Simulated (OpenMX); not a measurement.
TiAu in OpenMX: convergence with criterion

Input of the first run (criterion 1.0e-3); the others differ in this setting and in those tied to it:

TiAu.dat

```
System.CurrrentDirectory             ./
System.Name                          TiAu
DATA.PATH                            ./DFT_DATA13
level.of.stdout                      1
level.of.fileout                     0
Species.Number                       2
<Definition.of.Atomic.Species
  Au  Au7.0-s3p2d2           Au_PBE13
  Ti  Ti7.0-s2p2d1           Ti_PBE13
Definition.of.Atomic.Species>

Atoms.Number                         2
Atoms.SpeciesAndCoordinates.Unit     AU
<Atoms.SpeciesAndCoordinates
    1  Au    0.2447430678    0.0391886528    0.0658268521   8.500  8.500
    2  Ti    3.0998820852    3.1382467495    3.1550708753   6.000  6.000
Atoms.SpeciesAndCoordinates>

Atoms.UnitVectors.Unit               AU
<Atoms.UnitVectors
     6.1491688095    0.0000000000    0.0000000000
     0.0000000000    6.1491688095    0.0000000000
     0.0000000000    0.0000000000    6.1491688095
Atoms.UnitVectors>

scf.XcType                           GGA-PBE
scf.SpinPolarization                 off
scf.ElectronicTemperature            580.226
scf.energycutoff                     400.0
scf.maxIter                          100
scf.EigenvalueSolver                 band
scf.Kgrid                            7 7 7
scf.Mixing.Type                      rmm-diisk
scf.Init.Mixing.Weight               0.05
scf.Min.Mixing.Weight                0.001
scf.Max.Mixing.Weight                0.3
scf.Mixing.History                   25
scf.Mixing.StartPulay                8
scf.criterion                        1.0e-3
scf.stress.tensor                    on
MD.Type                              nomd
```

Potentials or basis: OpenMX 2013 PBE set, Au7.0-s3p2d2, Ti7.0-s2p2d1, grid cutoff 400 Ry.

The run is started by

```console
$ openmx TiAu.dat -nt 1 > TiAu.std
```

The cell isn't the ideal one: atoms moved at random, drawn with an rms of 0.1 Å.

Hardware: 1 thread of Intel(R) Xeon(R) 6975P-C (Granite Rapids) (shared host).

```
criterion  energy less the tightest run, at zero smearing (meV/atom)  SCF cycles  CPU time (s)  peak memory (GiB)
   1.0e-3                                                      -0.02          12           100               0.75
   1.0e-4                                                       0.00          13           100               0.75
   1.0e-5                                                       0.00          13           100               0.76
   1.0e-6                                                       0.00          14           110               0.75
   1.0e-7                                                       0.00          16           110               0.75
   1.0e-8                                                       0.00          18           110               0.75
   1.0e-9                                                       0.00          19           110               0.75
  1.0e-10                                                       0.00          20           120               0.75
```

Against the tightest run, the energy stays within 1 meV/atom from 1.0e-3 on. The tightest run that finished is the yardstick and may itself not be fully converged.

Caveat, for the tightest run too: the basis of atomic orbitals isn't converged, which shifts pressures, moduli and gaps. The run has no spin-orbit coupling, so splittings on Au are missing.
